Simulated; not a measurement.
CrAgSe$_{2}$, a database entry at a rescaled volume

```
Ag Cr Se
1.0
     1.82954    3.16886    0.00000
    -1.82954    3.16886    0.00000
    -1.82954    1.05628    6.94966
Ag Cr Se
1 1 2
Direct
  0.15180 0.69640 0.45540
  0.00000 0.00000 0.00000
  0.26940 0.46120 0.80820
  0.73350 0.53300 0.20050
```

Method: PBE0, collinear spin; PAW, plane waves to 420 eV, 6×6×6 Γ-centred mesh, fermi-dirac occupations (width 0.1 eV), atoms fixed.

Magnetic state (reached from a saved solution, and it need not be the lowest): Cr2 up.

Is there a gap, and of what kind?

The gap is 1.77 eV, indirect or between spins (the least direct gap found is 2.52 eV).

Give the Bader charges.

Bader charges in e: Cr +1.28, Ag +0.34, Se -0.85 to -0.77. In the mean Cr gives up most and Se takes most.

How large are the moments?

Cr2 +3.14 μB of spin moment in Bader basins; net size 3.00 μB a cell.

Which atom feels the largest force, and which way?

The largest is on Se3: 0.42 eV/Å, components (0.00, 0.00, 0.42). It makes 180° with the line to a nearest neighbour, Ag1 at 2.45 Å, pointing away from it.

Origin: a database entry at a rescaled volume. Caveats: the exchange threshold is loose for a stress; the SCF threshold is loose for a stress.

The run behind this (4 atoms in its input) took 12 min on 2 threads (processor not recorded). The program was a development build.
